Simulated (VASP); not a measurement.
# CaF2 (Fluorite) (Fm-3m) in VASP: a series of runs, part 2 of 2

VASP 6.6.1. The steps go on from the part before.

**3. Band structure, PBEsol**

POSCAR

```
CaF2
1.0
    0.0000000000      2.7310000000      2.7310000000
    2.7310000000      0.0000000000      2.7310000000
    2.7310000000      2.7310000000      0.0000000000
Ca F
1 2
Direct
    0.0000000000      0.0000000000      0.0000000000
    0.7500000000      0.7500000000      0.7500000000
    0.2500000000      0.2500000000      0.2500000000
```

INCAR.step1

```
  PREC = Accurate
  ENCUT = 520
  EDIFF = 1E-6
  ISMEAR = 0
  SIGMA = 0.02
  LREAL = False
  LASPH = True
  NELM = 100
  ALGO = Normal
  ISIF = 2
  LWAVE = False
  LCHARG = True
  GGA = PS
  NBANDS = 19
```

KPOINTS.step1

```
regular mesh
0
Gamma
  8 8 8
```

INCAR.step2

```
  PREC = Accurate
  ENCUT = 520
  EDIFF = 1E-6
  ISMEAR = 0
  SIGMA = 0.05
  LREAL = False
  LASPH = True
  NELM = 100
  ALGO = Normal
  ISIF = 2
  LWAVE = False
  LCHARG = False
  GGA = PS
  NBANDS = 19
  ICHARG = 11
```

KPOINTS.step2

```
path GXWKGLUWLK,UX
15
line-mode
reciprocal
 0.0000000000  0.0000000000  0.0000000000  G
 0.5000000000  0.0000000000  0.5000000000  X

 0.5000000000  0.0000000000  0.5000000000  X
 0.5000000000  0.2500000000  0.7500000000  W

 0.5000000000  0.2500000000  0.7500000000  W
 0.3750000000  0.3750000000  0.7500000000  K

 0.3750000000  0.3750000000  0.7500000000  K
 0.0000000000  0.0000000000  0.0000000000  G

 0.0000000000  0.0000000000  0.0000000000  G
 0.5000000000  0.5000000000  0.5000000000  L

 0.5000000000  0.5000000000  0.5000000000  L
 0.6250000000  0.2500000000  0.6250000000  U

 0.6250000000  0.2500000000  0.6250000000  U
 0.5000000000  0.2500000000  0.7500000000  W

 0.5000000000  0.2500000000  0.7500000000  W
 0.5000000000  0.5000000000  0.5000000000  L

 0.5000000000  0.5000000000  0.5000000000  L
 0.3750000000  0.3750000000  0.7500000000  K

 0.6250000000  0.2500000000  0.6250000000  U
 0.5000000000  0.0000000000  0.5000000000  X
```

Potentials or basis: VASP PAW PBE potentials, release 64 (Ca_sv, F).

Command:

```sh
> cat potpaw_PBE.64/Ca_sv/POTCAR potpaw_PBE.64/F/POTCAR > POTCAR
> cp INCAR.step1 INCAR
> cp KPOINTS.step1 KPOINTS
> mpirun -np 1 vasp_std > vasp.out
> cp INCAR.step2 INCAR
> cp KPOINTS.step2 KPOINTS
> mpirun -np 1 vasp_std > vasp.out
```

OUTCAR:

```text
PREC = Accurate
   ENCUT = 520
   EDIFF = 1E-6
   ISMEAR = 0
   LREAL = False
   LASPH = True
   NELM = 100
   ISIF = 2
   GGA = PS
   ICHARG = 11

 ion  position               nearest neighbor table
   1  0.000  0.000  0.000-   2 2.37   2 2.37   2 2.37   2 2.37   3 2.37   3 2.37   3 2.37   3 2.37

   2  0.750  0.750  0.750-   1 2.37   1 2.37   1 2.37   1 2.37
   3  0.250  0.250  0.250-   1 2.37   1 2.37   1 2.37   1 2.37

  LATTYP: Found a face centered cubic cell.
 ALAT       =     5.4620000000

  Lattice vectors:

 A1 = (   0.0000000000,   2.7310000000,   2.7310000000)
 A2 = (   2.7310000000,   0.0000000000,   2.7310000000)
 A3 = (   2.7310000000,   2.7310000000,   0.0000000000)

Analysis of symmetry for initial positions (statically):
=====================================================================
 Subroutine PRICEL returns:
 Original cell was already a primitive cell.

 Routine SETGRP: Setting up the symmetry group for a
 face centered cubic supercell.

 Subroutine GETGRP returns: Found 48 space group operations
 (whereof 48 operations were pure point group operations)
 out of a pool of 48 trial point group operations.
[... 159 lines left out ...]

 E-fermi :  -0.7598     XC(G=0):  -9.8976

 val. band max:       -1.0821755243   @ k =   0.5000   0.0000   0.5000
 cond. band min:       6.0100452917   @ k =   0.0000   0.0000   0.0000
 fundamental gap:      7.0922208160
 Fermi energy:        -0.7597666920

 k-point     1 :       0.0000    0.0000    0.0000
  band No.  band energies     occupation
      1     -36.8953      2.00000
      2     -20.9036      2.00000
      3     -20.1149      2.00000
      4     -17.9194      2.00000
      5     -17.9194      2.00000
      6     -17.9194      2.00000
[... 505 lines left out ...]
      6     -17.3537      2.00000
[... 11 lines left out ...]
     18      13.0661      0.00000
     19      13.3926      0.00000

 [... further k-points ...]

------------------------ aborting loop because EDIFF is reached ----------------------------------------

  FORCE on cell =-STRESS in cart. coord.  units (eV):
  Direction    XX          YY          ZZ          XY          YZ          ZX
  --------------------------------------------------------------------------------------
  -------------------------------------------------------------------------------------
  Total        0.7692190      0.7692190      0.7692190     -0.0000000      0.0000000     -0.0000000
  in kB       30.2527929     30.2527929     30.2527929     -0.0000000      0.0000000     -0.0000000
  external PRESSURE =      30.2527929 kB  Pullay stress =       0.0000000 kB

 VOLUME and BASIS-vectors are now :
 -----------------------------------------------------------------------------
  energy-cutoff  :      520.00
  volume of cell :       40.74
      direct lattice vectors                 reciprocal lattice vectors
     0.000000000  2.731000000  2.731000000    -0.183083120  0.183083120  0.183083120
     2.731000000  0.000000000  2.731000000     0.183083120 -0.183083120  0.183083120
     2.731000000  2.731000000  0.000000000     0.183083120  0.183083120 -0.183083120

 POSITION                                       TOTAL-FORCE (eV/Angst)
 -----------------------------------------------------------------------------------
      0.00000      0.00000      0.00000        -0.000000     -0.000000     -0.000000
      4.09650      4.09650      4.09650         0.000000      0.000000      0.000000
      1.36550      1.36550      1.36550        -0.000000     -0.000000     -0.000000
 -----------------------------------------------------------------------------------
    total drift:                                0.000000     -0.000000      0.000000

  FREE ENERGIE OF THE ION-ELECTRON SYSTEM (eV)
  ---------------------------------------------------
  free  energy   TOTEN  =       -17.7605566584 eV

  energy  without entropy=      -17.7605566584  energy(sigma->0) =      -17.76055666
```

Results:

```
Band gap on the k mesh  : 7.09 eV, indirect (least direct gap 7.35 eV)
Band gap along the path : 7.09 eV, indirect (least direct gap 7.35 eV)
```

Levels at the corners of the path, in eV from the valence-band top:
```csv
point,band 9,band 10,band 11,band 12,band 13,band 14,band 15,band 16
Γ,-2.15,-0.26,-0.26,-0.26,7.09,9.12,9.12,11.22
X,-1.67,-0.37,-0.37,0.00,8.02,9.47,10.07,10.86
X,-1.67,-0.37,-0.37,0.00,8.02,9.47,10.07,10.86
W,-1.06,-1.06,-0.29,-0.09,8.35,9.72,9.89,9.89
W,-1.06,-1.06,-0.29,-0.09,8.35,9.72,9.89,9.89
K,-1.52,-0.66,-0.45,-0.10,8.28,9.66,9.79,10.30
K,-1.52,-0.66,-0.45,-0.10,8.28,9.66,9.79,10.30
Γ,-2.15,-0.26,-0.26,-0.26,7.09,9.12,9.12,11.22
Γ,-2.15,-0.26,-0.26,-0.26,7.09,9.12,9.12,11.22
L,-1.31,-1.26,-0.85,-0.85,9.34,9.34,9.70,10.54
L,-1.31,-1.26,-0.85,-0.85,9.34,9.34,9.70,10.54
U,-1.52,-0.66,-0.45,-0.10,8.28,9.66,9.79,10.30
U,-1.52,-0.66,-0.45,-0.10,8.28,9.66,9.79,10.30
W,-1.06,-1.06,-0.29,-0.09,8.35,9.72,9.89,9.89
W,-1.06,-1.06,-0.29,-0.09,8.35,9.72,9.89,9.89
L,-1.31,-1.26,-0.85,-0.85,9.34,9.34,9.70,10.54
L,-1.31,-1.26,-0.85,-0.85,9.34,9.34,9.70,10.54
K,-1.52,-0.66,-0.45,-0.10,8.28,9.66,9.79,10.30
U,-1.52,-0.66,-0.45,-0.10,8.28,9.66,9.79,10.30
X,-1.67,-0.37,-0.37,0.00,8.02,9.47,10.07,10.86
```

Caveat: the log is that of the step along the path at fixed density, whose energy, stress, charges and moments have no meaning; the PAW data sets were made with another functional, which shifts forces and pressure a little.

**4. Band structure, r2SCAN**

INCAR

```
  PREC = Accurate
  ENCUT = 520
  EDIFF = 1E-6
  ISMEAR = 0
  SIGMA = 0.02
  LREAL = False
  LASPH = True
  NELM = 100
  ALGO = Normal
  ISIF = 2
  LWAVE = False
  LCHARG = False
  METAGGA = R2SCAN
  LMIXTAU = True
  NBANDS = 19
```

KPOINTS

```
regular mesh
0
Gamma
  8 8 8
```

POSCAR is that of step 3.

KPOINTS_OPT

```
path GXWKGLUWLK,UX
15
line-mode
reciprocal
 0.0000000000  0.0000000000  0.0000000000  G
 0.5000000000  0.0000000000  0.5000000000  X

 0.5000000000  0.0000000000  0.5000000000  X
 0.5000000000  0.2500000000  0.7500000000  W

 0.5000000000  0.2500000000  0.7500000000  W
 0.3750000000  0.3750000000  0.7500000000  K

 0.3750000000  0.3750000000  0.7500000000  K
 0.0000000000  0.0000000000  0.0000000000  G

 0.0000000000  0.0000000000  0.0000000000  G
 0.5000000000  0.5000000000  0.5000000000  L

 0.5000000000  0.5000000000  0.5000000000  L
 0.6250000000  0.2500000000  0.6250000000  U

 0.6250000000  0.2500000000  0.6250000000  U
 0.5000000000  0.2500000000  0.7500000000  W

 0.5000000000  0.2500000000  0.7500000000  W
 0.5000000000  0.5000000000  0.5000000000  L

 0.5000000000  0.5000000000  0.5000000000  L
 0.3750000000  0.3750000000  0.7500000000  K

 0.6250000000  0.2500000000  0.6250000000  U
 0.5000000000  0.0000000000  0.5000000000  X
```

Command:

```sh
> cat potpaw_PBE.64/Ca_sv/POTCAR potpaw_PBE.64/F/POTCAR > POTCAR
> mpirun -np 1 vasp_std > vasp.out
```

Results (log left out):

* Free energy: -25.9496 eV
* Pressure: -0.6 GPa
* Band gap on the k mesh: 7.95 eV, indirect (least direct gap 8.20 eV)
* Band gap along the path: 7.95 eV, indirect (least direct gap 8.20 eV)

Levels at the corners of the path, in eV from the valence-band top:
```csv
point,band 8,band 9,band 10,band 11,band 12,band 13,band 14,band 15,band 16,band 17
Γ,-2.10,-2.10,-0.26,-0.26,-0.26,7.95,10.00,10.00,12.16,12.16
X,-1.65,-1.65,-0.35,-0.35,0.00,8.75,10.43,10.93,11.79,11.79
X,-1.65,-1.65,-0.35,-0.35,0.00,8.75,10.43,10.93,11.79,11.79
W,-2.13,-1.04,-1.04,-0.27,-0.09,9.08,10.57,10.85,10.85,11.81
W,-2.13,-1.04,-1.04,-0.27,-0.09,9.08,10.57,10.85,10.85,11.81
K,-1.73,-1.50,-0.63,-0.44,-0.10,9.02,10.62,10.64,11.25,11.80
K,-1.73,-1.50,-0.63,-0.44,-0.10,9.02,10.62,10.64,11.25,11.80
Γ,-2.10,-2.10,-0.26,-0.26,-0.26,7.95,10.00,10.00,12.16,12.16
Γ,-2.10,-2.10,-0.26,-0.26,-0.26,7.95,10.00,10.00,12.16,12.16
L,-1.50,-1.27,-1.24,-0.84,-0.84,10.19,10.19,10.66,11.22,11.88
L,-1.50,-1.27,-1.24,-0.84,-0.84,10.19,10.19,10.66,11.22,11.88
U,-1.73,-1.50,-0.63,-0.44,-0.10,9.02,10.62,10.64,11.25,11.80
U,-1.73,-1.50,-0.63,-0.44,-0.10,9.02,10.62,10.64,11.25,11.80
W,-2.13,-1.04,-1.04,-0.27,-0.09,9.08,10.57,10.85,10.85,11.81
W,-2.13,-1.04,-1.04,-0.27,-0.09,9.08,10.57,10.85,10.85,11.81
L,-1.50,-1.27,-1.24,-0.84,-0.84,10.19,10.19,10.66,11.22,11.88
L,-1.50,-1.27,-1.24,-0.84,-0.84,10.19,10.19,10.66,11.22,11.88
K,-1.73,-1.50,-0.63,-0.44,-0.10,9.02,10.62,10.64,11.25,11.80
U,-1.73,-1.50,-0.63,-0.44,-0.10,9.02,10.62,10.64,11.25,11.80
X,-1.65,-1.65,-0.35,-0.35,0.00,8.75,10.43,10.93,11.79,11.79
```

Caveat: the PAW data sets were made with another functional, which shifts forces and pressure a little. r2SCAN opens gaps a little over a GGA but as a rule still falls short of measured ones.

**5. Band structure, TB-mBJ**

POSCAR is that of step 4.

INCAR.step1

```
  PREC = Accurate
  ENCUT = 520
  EDIFF = 1E-5
  ISMEAR = 0
  SIGMA = 0.02
  LREAL = False
  LASPH = True
  NELM = 100
  ALGO = Normal
  ISIF = 2
  LWAVE = True
  LCHARG = False
  NBANDS = 19
  GGA = PE
```

INCAR.step2

```
  PREC = Accurate
  ENCUT = 520
  EDIFF = 1E-6
  ISMEAR = 0
  SIGMA = 0.02
  LREAL = False
  LASPH = True
  NELM = 100
  ALGO = Normal
  ISIF = 2
  LWAVE = False
  LCHARG = False
  METAGGA = MBJ
  NBANDS = 19
  ISTART = 1
```

KPOINTS is that of step 4.

KPOINTS_OPT is that of step 4.

Potentials or basis: VASP PAW PBE potentials, release 64 (Ca_sv, F).

Command:

```sh
> cat potpaw_PBE.64/Ca_sv/POTCAR potpaw_PBE.64/F/POTCAR > POTCAR
> cp INCAR.step1 INCAR
> mpirun -np 1 vasp_std > vasp.out
> cp INCAR.step2 INCAR
> mpirun -np 1 vasp_std > vasp.out
```

OUTCAR:

```text
PREC = Accurate
   ENCUT = 520
   EDIFF = 1E-6
   ISMEAR = 0
   LREAL = False
   LASPH = True
   NELM = 100
   ISIF = 2
   METAGGA = MBJ
   ISTART = 1

 ion  position               nearest neighbor table
   1  0.000  0.000  0.000-   2 2.37   2 2.37   2 2.37   2 2.37   3 2.37   3 2.37   3 2.37   3 2.37

   2  0.750  0.750  0.750-   1 2.37   1 2.37   1 2.37   1 2.37
   3  0.250  0.250  0.250-   1 2.37   1 2.37   1 2.37   1 2.37

  LATTYP: Found a face centered cubic cell.
 ALAT       =     5.4620000000
[... 723 lines left out ...]

  FORCE on cell =-STRESS in cart. coord.  units (eV):
  Direction    XX          YY          ZZ          XY          YZ          ZX
  --------------------------------------------------------------------------------------
  -------------------------------------------------------------------------------------
  Total     -100.2874185   -100.2874185   -100.2874185      0.0000000      0.0000000     -0.0000000
  in kB    -3944.2273332  -3944.2273332  -3944.2273332      0.0000000      0.0000000     -0.0000000
  external PRESSURE =   -3944.2273332 kB  Pullay stress =       0.0000000 kB

 VOLUME and BASIS-vectors are now :
 -----------------------------------------------------------------------------
  energy-cutoff  :      520.00
  volume of cell :       40.74
      direct lattice vectors                 reciprocal lattice vectors
     0.000000000  2.731000000  2.731000000    -0.183083120  0.183083120  0.183083120
     2.731000000  0.000000000  2.731000000     0.183083120 -0.183083120  0.183083120
     2.731000000  2.731000000  0.000000000     0.183083120  0.183083120 -0.183083120

 POSITION                                       TOTAL-FORCE (eV/Angst)
 -----------------------------------------------------------------------------------
      0.00000      0.00000      0.00000         0.000000     -0.000000      0.000000
      4.09650      4.09650      4.09650        -0.000000      0.000000     -0.000000
      1.36550      1.36550      1.36550        -0.000000     -0.000000     -0.000000
 -----------------------------------------------------------------------------------
    total drift:                                0.000000     -0.000000      0.000000

  FREE ENERGIE OF THE ION-ELECTRON SYSTEM (eV)
  ---------------------------------------------------
  free  energy   TOTEN  =        67.3098069145 eV

  energy  without entropy=       67.3098069145  energy(sigma->0) =       67.30980691
```

OUTCAR.step1:

```text
PREC = Accurate
   ENCUT = 520
   EDIFF = 1E-5
   ISMEAR = 0
   LREAL = False
[... 756 lines left out ...]
      0.00000      0.00000      0.00000         0.000000      0.000000      0.000000
      4.09650      4.09650      4.09650         0.000000      0.000000      0.000000
      1.36550      1.36550      1.36550        -0.000000     -0.000000     -0.000000
 -----------------------------------------------------------------------------------
    total drift:                                0.000000     -0.000000      0.000000

  FREE ENERGIE OF THE ION-ELECTRON SYSTEM (eV)
  ---------------------------------------------------
  free  energy   TOTEN  =       -17.3290139418 eV

  energy  without entropy=      -17.3290139418  energy(sigma->0) =      -17.32901394
```

What came out:

```yaml
Band_gap_on_the_k_mesh: 10.24 eV, direct
Band_gap_along_the_path: 10.24 eV, direct
```

Levels at the corners of the path, in eV from the valence-band top:
```csv
point,band 9,band 10,band 11,band 12,band 13,band 14,band 15,band 16
Γ,-1.72,-0.19,-0.19,-0.19,10.55,10.55,11.28,11.71
X,-1.33,-0.30,-0.30,0.00,10.24,10.41,11.15,11.35
X,-1.33,-0.30,-0.30,0.00,10.24,10.41,11.15,11.35
W,-0.83,-0.83,-0.23,-0.07,10.45,10.77,10.77,10.99
W,-0.83,-0.83,-0.23,-0.07,10.45,10.77,10.77,10.99
K,-1.20,-0.52,-0.35,-0.08,10.37,10.63,11.02,11.05
K,-1.20,-0.52,-0.35,-0.08,10.37,10.63,11.02,11.05
Γ,-1.72,-0.19,-0.19,-0.19,10.55,10.55,11.28,11.71
Γ,-1.72,-0.19,-0.19,-0.19,10.55,10.55,11.28,11.71
L,-0.98,-0.91,-0.68,-0.68,10.64,10.75,10.75,11.48
L,-0.98,-0.91,-0.68,-0.68,10.64,10.75,10.75,11.48
U,-1.20,-0.52,-0.35,-0.08,10.37,10.63,11.02,11.05
U,-1.20,-0.52,-0.35,-0.08,10.37,10.63,11.02,11.05
W,-0.83,-0.83,-0.23,-0.07,10.45,10.77,10.77,10.99
W,-0.83,-0.83,-0.23,-0.07,10.45,10.77,10.77,10.99
L,-0.98,-0.91,-0.68,-0.68,10.64,10.75,10.75,11.48
L,-0.98,-0.91,-0.68,-0.68,10.64,10.75,10.75,11.48
K,-1.20,-0.52,-0.35,-0.08,10.37,10.63,11.02,11.05
U,-1.20,-0.52,-0.35,-0.08,10.37,10.63,11.02,11.05
X,-1.33,-0.30,-0.30,0.00,10.24,10.41,11.15,11.35
```

Caveat: the PAW data sets were made with another functional, which shifts forces and pressure a little.

**6. Overview**

```csv
level,potentials or basis,gap on the mesh (eV)
LDA,"VASP PAW LDA potentials, release 64 (Ca_sv, F)",6.90
PBEsol,"VASP PAW PBE potentials, release 64 (Ca_sv, F)",7.09
r2SCAN,"VASP PAW PBE potentials, release 64 (Ca_sv, F)",7.95
TB-mBJ,"VASP PAW PBE potentials, release 64 (Ca_sv, F)",10.24
```

Alike in all rows: task band structure; no spin polarisation; cell as given; k mesh 8 × 8 × 8; cutoff (eV) 520; smearing gaussian 0.02 eV.

Caveats: the PAW data sets were made with another functional, which shifts forces and pressure a little (some runs).

Total energies depend on the potentials used, so only differences within one code and one set of settings carry meaning.
